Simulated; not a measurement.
The system is CrBr2.

```
Br Cr
1.0
     3.74467   -1.83106    0.00000
     3.74467    1.83106    0.00000
    -0.72685    0.00000    6.46595
Br Cr
2 1
Direct
  0.35423 0.35423 0.76677
  0.64577 0.64577 0.23323
  0.00000 0.00000 0.00000
```

The cell is a database's computed one.

Base run:

* Program: an electronic-structure code
* Functional: r2SCAN
* Potentials or basis: all-electron LAPW, scalar-relativistic
* Cutoff: 250 eV
* Density cutoff: 999 eV
* Basis error allowed: 0.002 eV/atom
* k mesh: 8 × 8 × 4
* Occupations: fermi-dirac, width 0.05 eV
* Spin: collinear spin, ferromagnetic start
* Starting moments: [0.0, 0.0, 3.0] μB

Its results: band gap on the k mesh 1.12 eV, indirect (least direct gap 1.30 eV); pressure -0.7 GPa; net moment 4.00 μB per cell; site moments Br -0.02; Cr +3.75 μB; largest force 0.101 eV/Å.

Task: The run is repeated on the same cell with these changes: functional from r2SCAN to LDA. What comes out?

Result: Band gap on the k mesh 0.28 eV, indirect (least direct gap 0.50 eV); pressure -4.2 GPa; net moment 4.00 μB per cell; site moments Br -0.01; Cr +3.67 μB; largest force 0.579 eV/Å.

r2SCAN gives the wider gap, since meta-GGAs in the generalised Kohn-Sham scheme recover part of the derivative discontinuity.

A k mesh can miss the band edges.

Not every run made on this cell is shown here.

Wall time of the runs with 3 atoms in the input: LDA band structure, 39 s; r2SCAN band structure, 57 s. They ran on 4 threads of Arm Neoverse V1. Launch command: `dft run input.yaml --threads 4 --pin off --max-ram 12288MiB --backend cpu --events-out ev --progress --plain --runs-dir out`. Each time covers all that its run computed. The hosts were shared with other jobs. The program was a development build.
